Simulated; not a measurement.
**TiS2: the band gap up the ladder of functionals**

An exercise on one series of results from a longer session: the logs are not shown, and one member is left open.

Code: an electronic-structure code. PAW datasets, plane waves. Calculated at 0 K for a non-magnetic cell.

### The system as given

The cell was relaxed beforehand with r2SCAN+rVV10.

The symmetry is P-3m1 (No. 164, trigonal); a = 3.411 Å, c = 5.741 Å in the conventional setting, 19.28 Å³ an atom. Around Ti lie 6 S at 2.42 Å; around S lie 3 Ti at 2.42 Å.

Structure file:

```
Ti S
1.0
     3.41091    0.00000    0.00000
    -1.70545    2.95393    0.00000
     0.00000    0.00000    5.74070
Ti S
1 2
Direct
  0.00000 0.00000 0.00000
  0.33333 0.66667 0.24483
  0.66667 0.33333 0.75517
```

The first run:

The input, input.yaml:

```yaml
crystal:
  lattice:
    - [3.4109097408, 0.0, 0.0]
    - [-1.7054548704, 2.9539344856, 0.0]
    - [0.0, 0.0, 5.7407038262]
  atoms:
    - { symbol: Ti, position: [0.0, 0.0, 0.0] }
    - { symbol: S, position: [0.3333333333, 0.6666666667, 0.2448343712] }
    - { symbol: S, position: [0.6666666667, 0.3333333333, 0.7551656288] }
kpoints:
  mp_grid: { grid: [12, 12, 4] }
  band_path:
    path:
      - [[0.0, 0.0, 0.0], [0.5, 2.538120532762e-17, 3.481190216556e-18], [0.3333333333333, 0.3333333333333, 6.962380433181e-18], [0.0, 0.0, 0.0], [2.326271792856e-46, -2.064639105706e-34, 0.5], [0.5, 2.631517028162e-17, 0.5], [0.3333333333333, 0.3333333333333, 0.5], [2.326271792856e-46, -2.064639105706e-34, 0.5]]
      - [[0.5, 2.631517028162e-17, 0.5], [0.5, 2.538120532762e-17, 3.481190216556e-18]]
      - [[0.3333333333333, 0.3333333333333, 0.5], [0.3333333333333, 0.3333333333333, 6.962380433181e-18]]
    npoints: 10
hamiltonian:
  xc: pbe
scf:
  occupations: { method: fermi_dirac, width: 0.02 }
  n_extra_bands: 4
output:
  forces: true
  stress: true
  eigenvalues: true
  write_density: true
  write_potential: true
  elf: true
  volumetric_format: npy
```

Launch:

```console
> dft run input.yaml --threads 2 --pin off --max-ram 2211MiB --backend cpu --events-out ev --progress --plain --runs-dir out
```

Among the steps run: PBE band path; Single point with r2SCAN; HSE06; PBE0 at the same geometry; LDA.

One of the session's tables, all rows but one given; the rest of the session is left out.

```
 level  gap (eV)
   PBE     -0.08
r2SCAN         ?
 HSE06      0.61
   LDA     -0.18
```

**Question.** Estimate the row for r2SCAN.

As computed: gap (eV): 0.14. In the column «gap (eV)» it lies between PBE (-0.08) and HSE06 (0.61).

Meshes: PBE 12×12×4, r2SCAN 12×12×4, HSE06 6×6×4, LDA 12×12×4

PBE finds no gap, while r2SCAN, HSE06 open one of up to 0.61 eV: the level of theory decides whether this is called a metal.

Limits of these values: Warnings in the runs' records: stress scf threshold loose, stress exchange threshold loose, metallic semilocal start.

Wall-clock times with 3 atoms in the input: LDA single point, 1.9 s; PBE band structure, 2.3 s; r2SCAN single point, 4.2 s; PBE0 single point, 45 s; HSE06 single point, 47 s. They ran on 2 threads (processor not recorded). The times give a sense of scale, and aren't a controlled comparison. The program was a development build.
